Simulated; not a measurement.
# NbRu3: relaxation of cell and atoms with PBEsol

NbRu3:

```
Ru Nb
1.0
     2.77506    0.00000    0.00000
    -1.38753    2.40327    0.00000
     0.00000    0.00000    9.01327
Ru Nb
3 1
Cartesian
  0.0000 1.6022 2.1190
  0.0000 1.6022 6.8943
  0.0000 0.0000 0.0000
  0.0000 0.0000 4.5066
```

The cell comes from a database or a generator and needn't be the stable form of this composition.

- Program: an electronic-structure code
- Task: relaxation of cell and atoms
- Functional: PBEsol
- Potentials or basis: built-in PAW
- Cutoff: 420 eV (not typed: the program's choice for these potentials)
- k mesh: 11 × 11 × 3
- Occupations: fermi-dirac, width 0.05 eV
- Spin: no spin polarisation
- Target pressure: 5 GPa
- Target pressure (GPa): 5

- Relaxed volume: 14.10 Å³/atom
- Relaxed cell: a = 2.713 Å, b = 2.713 Å, c = 8.851 Å, α = 90.00°, β = 90.00°, γ = 120.00°
- Space group after relaxing (to 0.05 Å): P-6m2 (No. 187)
- Energy change on relaxing (the enthalpy is what falls): -24.4 meV/atom
- Ionic steps: 5
- Pressure after relaxing: 5.0 GPa
- Band gap on the k mesh: none (metal or under the smearing width)

Step by step:
```
step  energy change (eV)  largest force (eV/Å)  volume (Å³)
   1              0.0000                0.2786        60.11
   2             -0.1092                0.1153        56.91
   3             -0.0991                0.0163        56.42
   4             -0.0987                0.0007        56.40
   5             -0.0977                0.0010        56.40
```

Final structure:
```
Ru Nb
1.0
     2.71273    0.00000    0.00000
    -1.35637    2.34929    0.00000
     0.00000    0.00000    8.85059
Ru Nb
3 1
Direct
  0.33333 0.66667 0.23460
  0.33333 0.66667 0.76540
  0.00000 0.00000 0.00000
  0.00000 0.00000 0.50000
```

Levels at points of the mesh, in eV from the Fermi level:
```csv
k point,band 27,band 28,band 29,band 30,band 31,band 32,band 33,band 34
"(0.00, 0.00, 0.00)",-2.05,-2.05,-1.73,-0.92,-0.92,-0.17,-0.17,1.09
```

Run time: 24 s on 2 threads of Arm Neoverse V1 (shared host), peak memory 0.37 GiB.

Caveat: the plane-wave basis is chosen anew once the cell has moved, so the energies of steps on either side of that aren't comparable; the PAW data sets come from PBE, with cores solved anew for the run's functional, which leaves a small shift of forces and pressure.
